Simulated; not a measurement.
NaRuO₂ (R-3m)

These are results of DFT PBE, scalar-relativistic, plane waves, PAW, not measurements.

Plane waves to 420 eV, a k mesh through Γ of 15×15×15 on the computed 4-atom cell and Gaussian smearing (0.10 eV); collinear spin from starting moments 0 0.77 0 0 μB.

The structure is relaxed at this level of theory with its symmetry kept. Whether it is the stable form of this composition wasn't checked.

```cif
data_structure
_symmetry_space_group_name_H-M 'R-3m:H'
_symmetry_Int_Tables_number 166
_cell_length_a 3.0692
_cell_length_b 3.0692
_cell_length_c 16.2243
_cell_angle_alpha 90.000
_cell_angle_beta 90.000
_cell_angle_gamma 120.000
_cell_volume 132.35
loop_
_atom_site_label
_atom_site_type_symbol
_atom_site_symmetry_multiplicity
_atom_site_Wyckoff_symbol
_atom_site_fract_x
_atom_site_fract_y
_atom_site_fract_z
_atom_site_occupancy
Na1 Na 3 a 0.00000 0.00000 0.00000 1
Ru1 Ru 3 b 0.66667 0.33333 0.83333 1
O1 O 6 c 0.33333 0.66667 0.90309 1
```

Problem. Formation energy from the elements' standard states (uncorrected)?

Solution. -1.067 eV/atom.

Problem. Density of states at the Fermi level?

Solution. 4.13 states/eV per cell.

Problem. Löwdin character within 0.5 eV of the Fermi level?

Solution. Ru 4d 82 %, O 2p 17 %.

Problem. Bader charges (e)?

Solution. Na (1 in the cell) 0.86, Ru (1 in the cell) 1.35, O (2 in the cell) -1.10.

Problem. Total moment?

Solution. 1.00 μB per cell.

Problem. Site moments (μB; atoms counted from 1 over the whole cell)?

Solution. Ru (atom 2) 0.70, O (atom 3) 0.05, O (atom 4) 0.05.

Only this magnetic start was tried.

Timing: 4 timed runs behind this needed 2.2 s to 2 min of wall time each, on 1 to 4 threads (processor not recorded). The program was a development build.
